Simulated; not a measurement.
The computed numbers are results of HSE06, scalar-relativistic (no spin polarisation) in a plane-wave PAW code at 420 eV, 8×8×8 k-mesh, Gaussian smearing of 0.05 eV; PAW files: the program's generated set soft_2.

The calculation on XC2, where X is one element, gave:

* Space group: Immm (No. 71)
* Conventional cell: a = 4.003 Å, b = 4.845 Å, c = 5.408 Å, α = 90.00°, β = 90.00°, γ = 90.00°
* Volume: 17.48 Å³/atom
* Band gap: zero (metallic)
* Density of states at the Fermi level: about 0.2 states/(eV·atom)
* f electrons (orthogonalised atomic orbitals): X 0.16

Sites: C on 4h, X on 2a.

Question: Which element is X?
A. Ba
B. Ce
C. La
D. Cs

Answer: C. X is La, so the compound is LaC2.

The chain of runs began from a structure of the Materials Project database, expanded in volume; all values here are this work's own. Such entries can be computed or ordered models and not known phases.

Spin–orbit coupling, which matters for such heavy elements, is left out. The cell is a metal with an odd number of electrons, and spin polarisation wasn't tried. For a metal under a hybrid functional this mesh is coarse.

Time and hardware: a run of the HSE06 single point behind this (3 atoms in its input) took 6.7 min of wall time on 4 threads of Arm Neoverse V2, with a peak memory of 3.9 GiB. The host was shared with other jobs. The program was a development build.
